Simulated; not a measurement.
**B13C2: ¹⁰B nuclear quadrupole resonance**

Cell: a Materials Project structure (computed, not necessarily an observed phase) whose atoms were relaxed with PBE, the cell held.

Space group R-3m:H (No. 166); a = 5.6487, c = 12.0875 Å, γ = 120.00°.

| site | Wyckoff | site symmetry | x | y | z |
| --- | --- | --- | --- | --- | --- |
| B1 | 3b | -3m | 0.0000 | 0.0000 | 0.5000 |
| B2 | 18h | .m | 0.1618 | 0.8382 | 0.6418 |
| B8 | 18h | .m | 0.8946 | 0.1054 | 0.1133 |
| C | 6c | 3m | 0.0000 | 0.0000 | 0.6194 |

One atom of each set is listed; the run and its k-mesh use a cell of 15 atoms with edges of 5.18, 5.18, 5.18 Å.

The numbers come from a DFT calculation (PBE, plane waves and PAW (field gradients read without the response of the frozen cores, which leaves them typically 4 to 6 % off), scalar-relativistic, 420 eV cutoff, Γ-centred 7×7×7 k-points, Fermi–Dirac smearing 0.05 eV).

¹⁰B: I = 3, Q = 84.59 mb (year-2017 value). Static lattice, zero field.

(1) At which frequencies do the ¹⁰B NQR lines lie?

(2) And for ¹¹B (I = 3/2, Q = 40.59 mb) on B1?

## Answers

(1) The lines follow from diagonalising the quadrupole Hamiltonian. At large η the states mix, and weaker lines appear at sums of the main ones; lines under 5 % of the strongest are left out.

```tsv
site	atoms	V_zz (10²¹ V/m²)	C_Q (MHz)	η	line frequencies (MHz)
B1	1	-5.59	-11.4	0.00	0.572, 1.72, 2.86
B2	6	-0.59	-1.21	0.89	0.00446, 0.00799, 0.0641, 0.0861, 0.150, 0.213, 0.221, 0.248, 0.252, 0.299, 0.307, 0.312, 0.316
B8	6	-0.65	-1.33	0.05	0.00028, 0.0135, 0.0600, 0.0735, 0.193, 0.193, 0.206, 0.207, 0.332, 0.332, 0.333, 0.333
```

(2) C_Q scales with Q to -5.49 MHz, with lines at 2.74 MHz.

An axis of threefold or higher order runs through B1, so V_zz lies along it and η is zero.

The run finds no gap above 0.1 eV (a metal, or nearly one), so the gradients can move by 10 % or more with the k-mesh.

The run behind this (15 atoms in its input) needed 15 s on one thread of AMD EPYC 9R14 (Zen 4), with a peak memory of 0.51 GiB. The command was `dft run input.yaml --threads 1 --pin off --max-ram 3072MiB --backend cpu --events-out ev --progress --plain --runs-dir out`. The host was shared, and the program was a development build.
